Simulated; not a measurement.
Structures of CaC2: which is lowest?

Plane-wave DFT with scalar-relativistic PAW potentials, cutoff 500 eV, Γ-centred meshes chosen by cell and gap, Gaussian smearing with energies taken to zero width. Every cell was relaxed (cell and atoms) in a run of its own, within the symmetry of its start. Functional: r2SCAN.

Relaxed structures (starts from databases or built by putting these elements on another compound's sites):
A. R-3m, 3 atoms in the computed cell, a = 3.861 Å, c = 11.782 Å; sites (symmetry × multiplicity) Ca -3m × 3, C 3m × 6; start: database
B. Immm, 3 atoms in the computed cell, a = 3.778 Å, b = 4.871 Å, c = 5.330 Å; sites (symmetry × multiplicity) Ca mmm × 2, C m2m × 4; start: database
C. I4/mmm, 3 atoms in the computed cell, a = 3.866 Å, c = 6.392 Å; sites (symmetry × multiplicity) Ca 4/mmm × 2, C 4mm × 4; start: built

Task: Rank them by energy. Could pressure change the order?

Result:
| structure | group | E − E(lowest) (meV/atom) | V (Å³/atom) | gap on mesh (eV) |
| --- | --- | --- | --- | --- |
| C | I4/mmm | 0.0 | 15.93 | 1.66 |
| B | Immm | 3.3 | 16.35 | 2.77 |
| A | R-3m | 48 | 16.90 | 3.10 |

C is lowest, 3 meV/atom under B. The lowest is also the densest of these, so pressure wouldn't bring one of the others in at first order. Other structures may lie lower than all of these, and vibrations aren't counted.

Cost: 3 timed runs behind this (r2SCAN cell relaxation; inputs of 3 atoms) needed 13 to 28 s of wall time each, on one thread of Arm Neoverse V1 (where recorded). Some hosts were shared, so the times are rough. The program was a development build.
